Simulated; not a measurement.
**What a change of settings does to a run on YZn**

Structure from Materials Project entry mp-2516 (possibly hypothetical), not relaxed further.

First run: DFT, PBEsol, all-electron LAPW, scalar-relativistic.

Command: `dft run input.yaml --threads 1 --pin off --max-ram 2048MiB --backend cpu --events-out ev --progress --plain --runs-dir out` The run took about 11 s on 1 thread of a shared machine.

```yaml
crystal:
  lattice:
    - [3.56236652, 0.0, 0.0]
    - [0.0, 3.56236652, 0.0]
    - [0.0, 0.0, 3.56236652]
  atoms:
    - { symbol: "Y", position: [0.0, 0.0, 0.0] }
    - { symbol: Zn, position: [0.5, 0.5, 0.5] }
kpoints:
  mp_grid: { grid: [10, 10, 10] }
scf:
  occupations: { method: fermi_dirac, width: 0.05 }
hamiltonian:
  xc: pbesol
  pseudopotentials:
    kind: all_electron
    lapw: { basis_error: 0.0005 }
    nuclear_model: point
output:
  forces: true
  stress: true
  eigenvalues: true
```

Result: converged; pressure -2.16 GPa; 9 SCF iterations.

Spin polarisation is left out, and whether a magnetic state lies lower isn't shown here.

The input is then changed:

```diff
@@ -11,4 +11,5 @@
 scf:
   occupations: { method: fermi_dirac, width: 0.05 }
+  mixing: { algorithm: anderson, beta: 0.5, ndim: 4 }
 hamiltonian:
   xc: pbesol
```

(1) Predict the outcome of the changed run.

Answers

(1) It converged; energy at zero smearing 0.0 meV/atom from the first run; pressure -2.16 GPa; 12 SCF iterations.
